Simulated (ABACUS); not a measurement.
SbPb under changes of volume

One of the cells (31.592 Å³/atom); the others are scaled copies at fixed shape and fractional positions:

```xyz
2
Lattice="0.0000 3.1612 3.1612 3.1612 0.0000 3.1612 3.1612 3.1612 0.0000" Properties=species:S:1:pos:R:3 pbc="T T T"
Pb    0.0000    0.0000    0.0000
Sb    3.1612    3.1612    3.1612
```

The cell comes from a database or a generator and needn't be the stable form of this composition.

* Program: ABACUS 3.10.1
* Functional: PBE
* Potentials or basis: PseudoDojo NC SR 0.4.1 PBE standard
* Cutoff: 1102 eV
* Density cutoff: 4408 eV
* Basis: plane waves
* k mesh: 7 × 7 × 7
* Occupations: fermi-dirac, width 0.05 eV
* Spin: no spin polarisation

| volume (Å³/atom) | energy over the lowest point (meV/atom) | pressure (GPa) |
| --- | --- | --- |
| 29.696 | ? | ? |
| 30.328 | 22.60 | 3.6 |
| 30.960 | 10.85 | 2.4 |
| 31.592 | 3.47 | 1.4 |
| 32.224 | 0.00 | 0.4 |
| 32.855 | 0.01 | -0.4 |
| 33.487 | 3.12 | -1.2 |

Task: What does the run at 29.696 Å³/atom give?

Result: Energy over the lowest point 39.25 meV/atom; pressure 4.9 GPa.

Worked out: A Birch-Murnaghan fit of order 3 (a polynomial in V^(-2/3)) to the other rows has its minimum at 32.53 Å³/atom with B0 = V·E''(V) = 43 GPa and B' = 4.9. It gives 39.27 meV/atom at 29.696 Å³/atom, against the run's 39.25, and -dE/dV = 4.9 GPa, against 4.9.

Energies are extrapolated to zero smearing.

Time and hardware: 7 timed runs behind this (PBE equation of state; inputs of 2 atoms) needed 6.1 to 8.2 s of wall time each (median 7.2 s), on 4 MPI ranks of Intel Xeon Platinum 8488C (Sapphire Rapids). Launch command: `OMP_NUM_THREADS=1 mpirun -np 4 abacus > log`. The hosts were shared with other jobs.
